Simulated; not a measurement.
# HgBr: computed DOS

```cif
data_structure
_symmetry_space_group_name_H-M 'P 1'
_symmetry_Int_Tables_number 1
_cell_length_a 6.4631
_cell_length_b 6.4631
_cell_length_c 6.4631
_cell_angle_alpha 137.737
_cell_angle_beta 137.737
_cell_angle_gamma 61.306
_cell_volume 120.74
loop_
_atom_site_label
_atom_site_type_symbol
_atom_site_fract_x
_atom_site_fract_y
_atom_site_fract_z
_atom_site_occupancy
Hg1 Hg 0.10800 0.10800 0.00000 1
Hg2 Hg 0.89200 0.89200 0.00000 1
Br1 Br 0.35800 0.35800 0.00000 1
Br2 Br 0.64200 0.64200 0.00000 1
```

The runs use the primitive cell with vectors (-2.330, 2.330, 5.560), (2.330, -2.330, 5.560), (2.330, 2.330, -5.560) Å, to which the k mesh refers.

The geometry is COD entry 1011070, unchecked; take it as a test cell. It is an old determination, and later ones may differ.

Spin–orbit coupling is left out, though it moves levels of the heavy atoms by tenths of an eV or more.

Computed with DFT, PBE, all-electron LAPW, scalar-relativistic.

Settings: a Γ-centred 7×7×7 k mesh, Fermi–Dirac smearing of 0.02 eV, basis error target 1 meV/atom, no spin polarisation.

States per eV and cell, averaged over 0.6 eV, from -7.7 to 5.9 eV, with energies (bin centres) from the valence-band top; empty bins are left out. The partial columns, the largest 3 alone, are projections on Löwdin-orthogonalised atomic shells (those that the program's projection atoms carry: the occupied ones and, for some elements, an empty d or f shell; other empty shells have no column), summed over atoms of an element. Weights on diffuse s and p shells depend on that basis and aren't pure angular character.

| E (eV) | total | Hg 5d | Br 4p | Hg 6s |
| --- | --- | --- | --- | --- |
| -7.5 | 3.33 | 2.87 | 0.09 | 0.30 |
| -6.3 | 6.67 | 6.59 | 0.06 | 0.00 |
| -5.7 | 6.52 | 6.32 | 0.16 | 0.03 |
| -5.1 | 10.72 | 10.22 | 0.42 | 0.07 |
| -4.5 | 6.76 | 5.89 | 0.46 | 0.36 |
| -3.9 | 2.51 | 0.40 | 0.72 | 1.34 |
| -3.3 | 2.52 | 0.15 | 1.65 | 0.68 |
| -2.7 | 1.58 | 0.06 | 1.18 | 0.30 |
| -2.1 | 3.10 | 0.13 | 2.68 | 0.19 |
| -1.5 | 4.77 | 0.20 | 4.27 | 0.18 |
| -0.9 | 5.39 | 0.17 | 4.74 | 0.35 |
| -0.3 | 2.80 | 0.10 | 2.12 | 0.48 |
| 1.5 | 0.07 | 0.00 | 0.02 | 0.04 |
| 2.1 | 1.18 | 0.04 | 0.32 | 0.76 |
| 2.7 | 1.85 | 0.06 | 0.58 | 1.09 |
| 3.3 | 0.56 | 0.01 | 0.09 | 0.15 |
| 3.9 | 1.30 | 0.00 | 0.03 | 0.02 |
| 4.5 | 1.09 | 0.00 | 0.02 | 0.00 |
| 5.1 | 2.27 | 0.00 | 0.04 | 0.00 |
| 5.7 | 2.57 | 0.00 | 0.05 | 0.01 |

Task: Which of the resolved shells contributes most in the top eV of the valence band?

Result: Br 4p, with 82 % of all states there; Hg 6s follows with 12 %.

Task: Where is the centre of the filled Hg 5d states between -13 eV and the top of the filled states?

Result: -5.43 eV from the valence-band top.

Time and hardware: the run behind this (4 atoms in its input) needed 5.1 min of wall time on one thread (processor not recorded). Command: `dft run input.yaml --threads 1 --pin off --max-ram 3072MiB --backend cpu --events-out ev --progress --plain --runs-dir out`. The program was a development build.
